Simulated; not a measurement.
# AlPO4 (P3_121): energy and pressure against volume

The task here is to estimate one member of a computed series from the others.

Computed with an electronic-structure code (DFT PBE, scalar-relativistic, plane waves, PAW, unless a step's input says otherwise).

**Starting point**

The structure is trigonal, space group P3_121 (No. 152). The conventional cell has a = 5.054 Å, b = 5.054 Å, c = 11.163 Å, α = 90.00°, β = 90.00°, γ = 120.00°. Around Al (site symmetry 2) lie 4 O at 1.75 to 1.76 Å. P (site symmetry 2) is surrounded by 4 O at 1.54 Å. O (site symmetry 1) is surrounded by 1 P at 1.54 Å and 1 Al at 1.76 Å. O (site symmetry 1) is surrounded by 1 P at 1.54 Å and 1 Al at 1.75 Å.

As a file:

```xyz
18
Lattice="5.0537 0.0000 0.0000 -2.5269 4.3767 0.0000 0.0000 0.0000 11.1631" Properties=species:S:1:pos:R:3 pbc="T T T"
Al    2.3881    0.0000    3.7210
Al   -1.1940    2.0681    7.4421
Al    1.3328    2.3085    0.0000
P     2.3911    0.0000    9.3026
P    -1.1955    2.0707    1.8605
P     1.3313    2.3060    5.5816
O     1.4816    1.0848    9.9115
O     3.3735    0.7407    2.4694
O     2.7255    2.5511    6.1905
O     0.1987    1.8255    1.2516
O    -1.0452    3.2919    8.6937
O     0.8466    3.6360    4.9726
O     1.3958    1.2302    4.4781
O     3.2905    0.5937    8.1992
O     2.8943    2.5527    0.7571
O     0.3675    1.8239    6.6850
O    -1.1310    3.1465    2.9639
O     0.7636    3.7829   10.4060
```

This cell comes from an earlier session at PBE: 13.717 Å³/atom at 0.03 GPa, on a 6×6×4 mesh.

The first run:

The input, input.yaml:

```yaml
crystal:
  lattice:
    - [4.9854435747, 0.0, 0.0]
    - [-2.4927217873, 4.3175207848, 0.0]
    - [0.0, 0.0, 11.0122337197]
  atoms:
    - { symbol: Al, position: [0.4725350762, 0.0, 0.3333333333] }
    - { symbol: Al, position: [0.0, 0.4725350762, 0.6666666667] }
    - { symbol: Al, position: [0.5274649238, 0.5274649238, 0.0] }
    - { symbol: P, position: [0.4731270145, 0.0, 0.8333333333] }
    - { symbol: P, position: [0.0, 0.4731270145, 0.1666666667] }
    - { symbol: P, position: [0.5268729855, 0.5268729855, 0.5] }
    - { symbol: O, position: [0.4171051679, 0.2478629174, 0.8878794137] }
    - { symbol: O, position: [0.7521370826, 0.1692422505, 0.2212127471] }
    - { symbol: O, position: [0.8307577495, 0.5828948321, 0.5545460804] }
    - { symbol: O, position: [0.2478629174, 0.4171051679, 0.1121205863] }
    - { symbol: O, position: [0.1692422505, 0.7521370826, 0.7787872529] }
    - { symbol: O, position: [0.5828948321, 0.8307577495, 0.4454539196] }
    - { symbol: O, position: [0.4167374313, 0.2810776861, 0.4011557881] }
    - { symbol: O, position: [0.7189223139, 0.1356597451, 0.7344891214] }
    - { symbol: O, position: [0.8643402549, 0.5832625687, 0.0678224547] }
    - { symbol: O, position: [0.2810776861, 0.4167374313, 0.5988442119] }
    - { symbol: O, position: [0.1356597451, 0.7189223139, 0.2655108786] }
    - { symbol: O, position: [0.5832625687, 0.8643402549, 0.9321775453] }
basis:
  ecutwfc: 420
  ecutrho_ratio: 4
kpoints:
  mp_grid: { grid: [6, 6, 4] }
hamiltonian:
  xc: pbe
scf:
  occupations: { method: gaussian, width: 0.05 }
output:
  forces: true
  stress: true
  eigenvalues: true
relax:
  f_tol: 0.01
  max_steps: 40
  cell: { stress_tol: 0.1, fix: [volume] }
```

On the command line:

```sh
> dft run input.yaml --threads 8 --pin off --max-ram 22528MiB --backend cpu --events-out ev --progress --plain --runs-dir out
```

Among the steps run: Volume × 0.96; Volume × 1.04; Volume × 0.92; Volume × 0.88; Volume × 0.84; Volume × 0.8.

One table of the session follows, with a row left open; its other results are not shown here.

```
volume (Å³/atom)  energy above the lowest (meV/atom)  pressure (GPa)  gap on the mesh (eV)
          10.974                                75.7            10.9                  6.20
          11.523                                44.3             7.6                  6.09
          12.071                                   ?               ?                     ?
          12.620                                 9.5             2.9                  5.84
          13.169                                 2.3             1.3                  5.72
          13.717                                 0.0             0.0                  5.61
          14.266                                 1.6            -0.9                  5.51
```

Q: Estimate the row for volume (Å³/atom) = 12.071 from the others.

Worked estimate for «energy above the lowest (meV/atom)». A straight line through the neighbours (11.523, 44.3) and (12.620, 9.5) gives 44.3 + (9.5 − 44.3) × (12.071 − 11.523) / (12.620 − 11.523) = 26.9; a parabola fitted to 4 rows on both sides gives 22.9.

**Answer.** energy above the lowest (meV/atom): 23.0; pressure (GPa): 5.0; gap on the mesh (eV): 5.97. In «energy above the lowest (meV/atom)» the line misses by +3.9 and the parabola by -0.1.

To keep in mind: Other structures may be lower in enthalpy at these pressures.

Wall-clock times with 18 atoms in the input, where recorded: PBE fixed-volume relaxation (6 runs), 9.6 to 13 s each; PBE cell relaxation, 17 s. They ran on 8 threads of AMD EPYC 9B45 (Zen 5). This isn't a like-for-like benchmark. The hosts were shared with other jobs. The program was a development build.
